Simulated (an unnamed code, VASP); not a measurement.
# One calculation of RbCl, two programs

The input INCAR:

```
  PREC = Accurate
  ENCUT = 600
  EDIFF = 1E-7
  ISMEAR = 0
  SIGMA = 0.02
  LREAL = F
  LASPH = T
  NELM = 60
  ALGO = Normal
  ISIF = 3
  LWAVE = F
  LCHARG = F
  GGA = PS
  IBRION = 2
  NSW = 100
  EDIFFG = -0.005
```

The input KPOINTS:

```
Automatic mesh
0
Gamma
  6 6 6
```

Contents of POSCAR:

```
RbCl
1.0
    3.7400000000      0.0000000000      0.0000000000
    0.0000000000      3.7400000000      0.0000000000
    0.0000000000      0.0000000000      3.7400000000
Rb Cl
1 1
Direct
    0.0000000000      0.0000000000      0.0000000000
    0.5000000000      0.5000000000      0.5000000000
```

Input for the unnamed code:

```yaml
crystal:
  lattice:
    - [3.74, 0.0, 0.0]
    - [0.0, 3.74, 0.0]
    - [0.0, 0.0, 3.74]
  atoms:
    - { symbol: Rb, position: [0.0, 0.0, 0.0] }
    - { symbol: Cl, position: [0.5, 0.5, 0.5] }
basis:
  ecutwfc: 420
kpoints:
  mp_grid: { grid: [6, 6, 6] }
hamiltonian:
  xc: pbesol
scf:
  occupations: { method: gaussian, width: 0.02 }
output:
  forces: true
  stress: true
  eigenvalues: true
  write_density: true
  write_potential: true
  elf: true
  volumetric_format: npy
relax:
  adjacent_minimum: "off"
  f_tol: 0.005
  max_steps: 80
  cell: { stress_tol: 0.05 }
```

Measurements of this composition are mostly on another form, of space group No. 225.

Alike in both runs: task relaxation of cell and atoms; functional PBEsol; k mesh 6 × 6 × 6; occupations gaussian, width 0.02 eV; no spin polarisation.

|  | VASP | unnamed code |
| --- | --- | --- |
| version | VASP 6.6.1 | unnamed code |
| potentials or method | VASP PAW PBE potentials, release 64 (Rb_sv, Cl) | scalar-relativistic, plane waves, PAW |
| plane-wave cutoff (eV) | 600 | 420 |
| valence electrons in the cell | 16 | 16 |

|  | VASP | unnamed code | unnamed code less VASP |
| --- | --- | --- | --- |
| gap on the k mesh at the Fermi level, each at its own relaxed structure (eV) | 4.92 | 4.94 | +0.019 |
| relaxed volume (Å³/atom) | 29.46 | 29.35 | -0.106 |
| relaxed cell length with the largest relative difference (Å) | 3.891 | 3.886 | -0.0047 |
| energy change over the relaxation (meV/atom) | -29 | -28 | +1.6 |

Caveats: the PAW data sets were made with another functional, which shifts forces and pressure a little (VASP); the volume moved by +13 % from the deposited cell, more than functionals usually miss. Zero-point motion and thermal expansion aren't in these numbers. PBEsol gaps usually lie below the measured ones, often by a third to a half.

Run times:

|  | unnamed code | VASP |
| --- | --- | --- |
| wall time | 4 s | not given |
| run on | 1 thread | 1 core |
| processor | Intel Xeon 6975P-C (Granite Rapids) | Intel Xeon Platinum 8375C (Ice Lake) |
| launch command | `dft run input.yaml --threads 1 --pin off --max-ram 2560MiB --backend cpu --events-out ev --progress --plain --runs-dir out` | `mpirun -np 1 vasp_std > vasp.out` |

Each time is that of a single run on a host shared with other jobs, which can slow it. The unnamed code's time covers its whole relaxation, of 5 steps. The unnamed code was a development build.
